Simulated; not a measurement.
**SrCl2: stiffness from a series of strains**

```xyz
3
Lattice="0.0000 3.4855 3.4855 3.4855 0.0000 3.4855 3.4855 3.4855 0.0000" Properties=species:S:1:pos:R:3 pbc="T T T"
Sr    0.0000    0.0000    0.0000
Cl    1.7428    1.7428    1.7428
Cl    5.2283    5.2283    5.2283
```

Atom numbers follow the list: Sr1, Cl2, Cl3.

The cell comes from COD entry 1541509, which wasn't checked; take it as a given geometry.

The calculation used DFT, LDA, all-electron LAPW, scalar-relativistic.

Sampling and basis: a Γ-centred 8×8×8 k mesh, Fermi–Dirac smearing of 0.01 eV, basis error target 1 meV/atom, no spin polarisation.

The strain is applied along the Cartesian axes of the cell as listed (the other components stay zero). Fractional coordinates are held (clamped ions).

σ is the change of stress from the unstrained cell, whose pressure is -2.77 GPa (positive in compression); in σ tension is positive, so slopes are stress–strain coefficients at that pressure.

Only quantities that a quadratic follows smoothly over the whole series are listed; rougher ones are left out.

```tsv
εzz	σzz (GPa)	σxx (GPa)
-0.0200	-1.37	-0.31
-0.0100	-0.66	-0.15
0.0000	0.00	0.00
0.0200	1.22	0.26
```

Question: Fit the series and read off the stiffness at zero strain.

Answer: Least-squares fits y = p0 + p1 x + p2 x² to the rows give σzz (GPa): p1 = 64.7, p2 = -190; σxx (GPa): p1 = 14.3, p2 = -61. So C11 = 65 GPa and C12 = 14 GPa, which gives B = (C11 + 2 C12)/3 = 31 GPa.

Question: One run, at εzz = 0.0100, is withheld. Predict its row.

Answer: The fits give 0.63, 0.14; the run gave 0.63, 0.14.

Time and hardware: 5 timed runs behind this (inputs of 3 atoms) needed 22 to 23 s of wall time each (median 22 s), on one thread of Arm Neoverse V1 or Arm Neoverse V2. Launch command: `dft run input.yaml --threads 1 --pin off --max-ram 4096MiB --backend cpu --events-out ev --progress --plain --runs-dir out`. The hosts were shared, so the times are rough. The program was a development build.
